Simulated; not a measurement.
## A run on Sc₂Al that went wrong

Someone meant to compute Sc₂Al with PBE, plane waves and PAW and wrote this input.

```yaml
crystal:
  lattice:
    - [4.8926114005, 0.0, 0.0]
    - [-2.4463057002, 4.2371257637, 0.0]
    - [0.0, 0.0, 6.16142057]
  atoms:
    - { symbol: Sc, position: [0.0, 0.0, 0.0] }
    - { symbol: Sc, position: [0.0, 0.0, 0.5] }
    - { symbol: Sc, position: [0.3333333333, 0.6666666667, 0.75] }
    - { symbol: Sc, position: [0.6666666667, 0.3333333333, 0.25] }
    - { symbol: Al, position: [0.3333333333, 0.6666666667, 0.25] }
    - { symbol: Al, position: [0.6666666667, 0.3333333333, 0.75] }
basis:
  ecutwfc: 420
kpoints:
  mp_grid: { grid: [12, 12, 6] }
hamiltonian:
  xc: pbe
scf:
  occupations: { method: fixed }
output:
  forces: true
  stress: true
  eigenvalues: true
```

Command:

```bash
dft run input.yaml --threads 1 --pin off --max-ram 2560MiB --backend cpu --events-out ev --progress --plain --runs-dir out
```

From the log (HF is the Harris–Foulkes energy, dr2 the density residual in eV):

```text
Pseudopotential: Sc, paw, valence charge 11, recommended cutoff 420 eV (normal)
Pseudopotential: Al, paw, valence charge 3, recommended cutoff 420 eV (normal)
Crystal: 6 atoms, lattice volume = 127.730 Å³
Basis set: ecut = 420 eV, 2463 PW (Γ), exchange–correlation on 72×72×90 points (8 copies of the dense FFT grid, shifted against one another)
Bands: 31, of which v1, the nominal top of the filled ones, is band 25 counted from 1 (24 counted from 0)
Symmetry: 24 space group operations
Space group: P63/mmc (ITA 194), of the structure as read, at distance tolerance 5.0e-5 Å
k-points: 76 of 864
Initial density: superposition of atomic densities, corrected by the library's trained network
SCF iter   1: HF=-9620.190691 eV  Δρ=2.93e-3  dr2=1.88e-2
SCF iter   2: HF=-9620.187384 eV  Δρ=1.52e-3  dr2=3.24e-3
SCF iter   3: HF=-9620.187060 eV  Δρ=7.87e-4  dr2=9.09e-4
SCF iter   4: HF=-9620.187036 eV  Δρ=2.03e-4  dr2=5.11e-5
SCF iter   5: HF=-9620.187071 eV  Δρ=4.01e-5  dr2=1.89e-6
SCF iter   6: F=-9620.187071 eV  HF=-9620.187071 eV  Δρ=6.28e-6  dr2=5.32e-8
WARN: a fill by count may have filled part of one level: at k-index 1 the highest filled band, 8.983550 eV, and the lowest empty band, 8.983550 eV, stand 0.000e0 eV apart, within the solve's uncertainty, 3.162e-4 eV. If they are one level, whatever splits it, however little, can move the result …
SCF 1 converged in 6 iterations: F = -9620.187071 eV  dr2 = 5.32e-8
SCF converged after 6 iterations
Free energy (F): -9620.187071 eV
E sigma→0 (E₀):  -9620.187071 eV
Fermi energy:    9.489914 eV
--- Forces (eV/Å), atoms counted from 1 ---
  atom   1  Sc     0.00000000    -0.00000000    -0.00000000
  atom   2  Sc     0.00000000     0.00000000     0.00000000
  atom   3  Sc    -0.00000000     0.00000000     0.00000000
  atom   4  Sc     0.00000000    -0.00000000    -0.00000000
  atom   5  Al     0.00000000    -0.00000000     0.00000000
  atom   6  Al    -0.00000000     0.00000000    -0.00000000
--- Stress (GPa, compression-positive) ---
        0.201752       0.000000      -0.000000
        0.000000       0.201752       0.000000
       -0.000000       0.000000       0.948959
  P = ⅓ Tr σ = 0.4508 GPa (4.508 kbar)
```

Problem. What is the cause?
A. No empty bands beside a smearing
B. No spin polarisation on a magnet
C. A total moment locked at a wrong value
D. One k-point for a metal
E. Fixed occupations on a metal

Solution. E. Bands cross the Fermi level, so no fixed count of filled bands holds at every k-point. The cure is a smearing.

Fix:

```diff
 scf:
-  occupations: { method: fixed }
+  occupations: { method: gaussian, width: 0.1 }
```

Result of the mended run: a pressure of 0.17 GPa, no gap. The faulty run's energy lay 26.8 meV per atom higher. The faulty run also carried warnings: band overlap at count; metallic iterate.

The mended run took 19 s on 1 thread of Arm Neoverse V2, on a shared host, peak memory 0.49 GiB.